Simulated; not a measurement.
# GdN (rocksalt): a single-point run

Aim: a sound single-point run of GdN (rocksalt). The structure is shown as the input types it.

Program: an electronic-structure code. Level of theory: DFT r2SCAN, scalar-relativistic, plane waves, PAW. These are calculated values, not measurements.

3 further runs of the same task are left out: 1 that didn't finish, 2 set aside as unsound or not needed.

**Experimental background.**

SQUID magnetometry shows ferromagnetic order in an epitaxial (111) film on AlN-buffered Si(111), with a Curie temperature of about 65 K from the onset of hysteresis and the inverse susceptibility [1]. The saturation moment at 10 K is 7.5 ± 0.5 μB per Gd³⁺, in agreement with the 7 μB of a half-filled 4f shell [1]. Undoped and Mg-doped films are both ferromagnetic at low temperature [3].

Resistivity peaks at a Curie temperature of 66 K in a 200 nm film with crystallites of about 8 nm [2]. In a junction with a 3 nm GdN barrier between NbN and TiN, spin filtering lowers the resistance only below 33 K [4]; this onset is not a reliable measure of the bulk Curie temperature.

Optical transmission of the same nanocrystalline film gives a direct gap of 1.31 ± 0.03 eV at room temperature and 0.90 ± 0.03 eV at 6 K, both from extrapolated absorption edges [2]. The lower value is the majority-spin gap of the ferromagnet and is the one to set beside a ferromagnetic calculation; the higher one belongs to disordered spins.

Electron diffraction (RHEED) during growth on AlN/Si(111) gives an in-plane hexagonal parameter of 3.52 Å for the relaxed layer, equal to a/√2 and matching the bulk [1]. X-ray diffraction on a 95 nm sputtered film on AlN-buffered c-sapphire gives a (200) spacing of 0.249 nm, against 0.250 nm in bulk; the film is uniaxially distorted, being stretched along [111] [5].

Ferromagnetic resonance on that distorted film at 4.2 K yields a uniaxial anisotropy constant of 1.07 × 10⁷ erg/cm³ and a cubic K₁ of 3.88 × 10⁵ erg/cm³ [5]. The uniaxial term vanishes by symmetry in an ideal cubic crystal.

Sources

[1] "Epitaxial integration of the intrinsic ferromagnetic semiconductor GdN with silicon technology" (2010, arXiv:1004.5428)
[2] "Ferromagnetic redshift of the optical gap in GdN" (2007, arXiv:0705.2912)
[3] "Highly resistive epitaxial Mg-doped GdN thin films" (2014, arXiv:1410.8228)
[4] "Spectroscopic evidence of odd frequency superconducting order" (2017, doi:10.1038/srep40604)
[5] "Microscopic properties of degradation-free capped GdN thin films studied by Electron Spin Resonance" (2015, arXiv:1501.07672)

The runs below aren't set against these values.

## (1) The system as given

The structure is cubic, space group Fm-3m (No. 225). The conventional cell has a = 4.973 Å, b = 4.973 Å, c = 4.973 Å, α = 90.00°, β = 90.00°, γ = 90.00°. Gd (site symmetry m-3m) has 6 N at 2.49 Å as nearest neighbours. N (site symmetry m-3m) has 6 Gd at 2.49 Å as nearest neighbours.

Structure file:

```
CELL_PARAMETERS angstrom
0.00000 2.48655 2.48655
2.48655 0.00000 2.48655
2.48655 2.48655 0.00000
ATOMIC_POSITIONS crystal
Gd 0.50000 0.50000 0.50000
N 0.00000 0.00000 0.00000
```

## (2) The calculation

Input file input.yaml:

```yaml
crystal:
  lattice:
    - [0.0, 2.486553367, 2.486553367]
    - [2.486553367, 0.0, 2.486553367]
    - [2.486553367, 2.486553367, 0.0]
  atoms:
    - { symbol: Gd, position: [0.5, 0.5, 0.5], spin: 7.0 }
    - { symbol: "N", position: [0.0, 0.0, 0.0] }
basis:
  ecutwfc: 500
  ecutrho_ratio: 4
kpoints:
  mp_grid: { grid: [12, 12, 12] }
hamiltonian:
  xc: r2scan
scf:
  occupations: { method: gaussian, width: 0.05 }
  convergence: { dr2_threshold: 1.0e-20 }
  max_iter: 60
output:
  forces: true
  stress: true
magnetization:
  spin_polarized: true
```

Started as:

```
$ dft run input.yaml --threads 2 --pin off --max-ram 3072MiB --backend cpu --events-out ev --progress --plain --runs-dir out
```

What happens when this is run?

The program finished normally, with warnings (stability check not made). That alone doesn't make the input a sound one.

The suspect setting: scf.convergence.dr2_threshold is 1.0e-20. The risk: threshold needlessly tight. Once met, so tight a threshold does no harm; it costs cycles.

To check: delete scf.convergence.dr2_threshold (the default then holds).

One of the runs behind this, the r2SCAN single point (2 atoms in its input), took 5.3 s of wall time on 2 threads of Intel Xeon Platinum 8559C (Emerald Rapids), with a peak memory of 0.55 GiB. The host was shared, so the time is rough. The program was a development build.
